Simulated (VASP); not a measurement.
Input of a VASP 6.6.1 run:

The input INCAR:

```
ALGO = Fast
EDIFF = 1E-6
ENCUT = 520
GGA = PE
ISIF = 2
ISMEAR = 0
LASPH = True
LCHARG = False
LREAL = False
LWAVE = False
NBANDS = 17
NELM = 100
PREC = Accurate
SIGMA = 0.02
```

KPOINTS

```
k-points
0
Gamma
  9 9 9
```

File POSCAR:

```
LiHF2
1.0
    1.4727519687      0.8186872722      4.3882089309
   -1.4638557766      0.8306578583      4.3828984503
    0.0148149277     -1.7148454614      4.3982581411
Li H F
1 1 2
Direct
   -0.0078125088     -0.0047995235      0.0201532155
    0.5432819353      0.5488102861      0.4077520542
    0.3893126873      0.4223805419      0.4260895208
    0.5752178862      0.5336086954      0.6460052095
```

Potentials or basis: VASP PAW PBE potentials, release 64 (Li_sv, H, F).

Command:

```bash
$ cat potpaw_PBE.64/Li_sv/POTCAR potpaw_PBE.64/H/POTCAR potpaw_PBE.64/F/POTCAR > POTCAR
$ mpirun -np 1 vasp_std > vasp.out
```

Problem. Predict the band gap on the k mesh.

Solution. 7.79 eV, direct.

Problem. Predict the largest force.

Solution. 1.667 eV/Å.

Forces in eV/Å, atoms in the order of the input:
```
Li   0.032 -0.060 -0.150
H    0.093 -1.663  0.081
F    0.058  0.776  0.438
F   -0.184  0.946 -0.369
```

Caveat: an odd mesh through Γ misses points on the zone boundary, where band edges often lie; forces of over 1 eV/Å show positions far from the minimum, so gaps and moduli don't describe the material at rest.

Time and hardware: the PBE single point behind this (4 atoms in its input) took 6.4 min on one MPI rank of Intel Xeon Platinum 8259CL (Skylake/Cascade Lake). The host was shared, so the time is rough.
